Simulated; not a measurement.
# Which way does GaAs + AlN ⇌ GaN + AlAs run?

Plane-wave DFT with scalar-relativistic PAW potentials, cutoff 420 eV, Γ-centred meshes chosen by cell and gap, Gaussian smearing with energies taken to zero width. Every cell was relaxed (cell and atoms) in a run of its own, within the symmetry of its start. Functional: LDA.

Total energies hold large constants for each element; a whole number of eV per atom of each element is taken off below, which cancels in a balanced reaction.

| compound | lowest structure computed | structures tried | V (Å³/atom) | gap on mesh (eV) | E (eV per formula unit, common shift removed) |
| --- | --- | --- | --- | --- | --- |
| GaAs | F-43m | 2 | 21.99 | 0.49 | -0.2976 |
| AlN | P6_3mc | 2 | 10.21 | 4.42 | -2.8571 |
| GaN | P6_3mc | 3 | 11.05 | 2.13 | -1.0947 |
| AlAs | F-43m | 3 | 22.30 | 1.32 | -0.4900 |

**Question.** Work out the reaction energy at 0 K.

**Answer.** ΔE = E(GaN) + E(AlAs) − E(GaAs) − E(AlN) = 1.570 eV, or 151 kJ per mole of reaction (393 meV/atom). The left side is lower: Ga takes As and Al takes N. Pauling's electronegativities (Al 1.61, Ga 1.81; As 2.18, N 3.04) would pair Al with N, the most ionic bond; the result follows that. All four are computed as solids; where they are solids at ordinary conditions entropy changes little. A lower structure that wasn't tried would shift the value, and mixed crystals may lie lower than either side.

Cost: 4 timed runs behind this (LDA cell relaxation; inputs of 2 to 4 atoms) took 2.4 to 34 s of wall time each, on 4 threads of various AMD EPYC, Arm Neoverse and Intel Xeon processors. Launch command: `dft run input.yaml --threads 4 --pin off --max-ram 8192MiB --backend cpu --events-out ev --progress --plain --runs-dir out`. The hosts were shared, so the times are rough. The program was a development build.
